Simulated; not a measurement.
Co:

```
Co
1.0
     2.47200    0.00000    0.00000
    -1.23600    2.14081    0.00000
     0.00000    0.00000    4.02114
Co
2
Direct
  0.66667 0.33333 0.75000
  0.33333 0.66667 0.25000
```

Base run:

```yaml
Program: an electronic-structure code
Functional: revPBE
Potentials_or_basis: all-electron LAPW, scalar-relativistic
Cutoff: 315 eV
Density_cutoff: 1260 eV
Basis_error_allowed: 0.001 eV/atom
k_mesh: 12 × 12 × 7
Occupations: fermi-dirac, width 0.05 eV
Spin: collinear spin, ferromagnetic start
Starting_moments: "[2.0, 2.0] μB"
```

Its results: pressure 9.1 GPa; net moment 3.23 μB per cell; site moments Co +1.67 μB.

Q: The run is repeated on the same cell with these changes: functional from revPBE to r2SCAN. What comes out?

A: Pressure 0.3 GPa; net moment 3.56 μB per cell; site moments Co +1.87 μB.

Not every run made on this cell is shown here.

Wall time of the runs with 2 atoms in the input: revPBE band structure, 20 s; r2SCAN band structure, 41 s. They ran on 2 threads of Arm Neoverse V2. Each time covers all that its run computed. The hosts were shared, and the program was a development build.
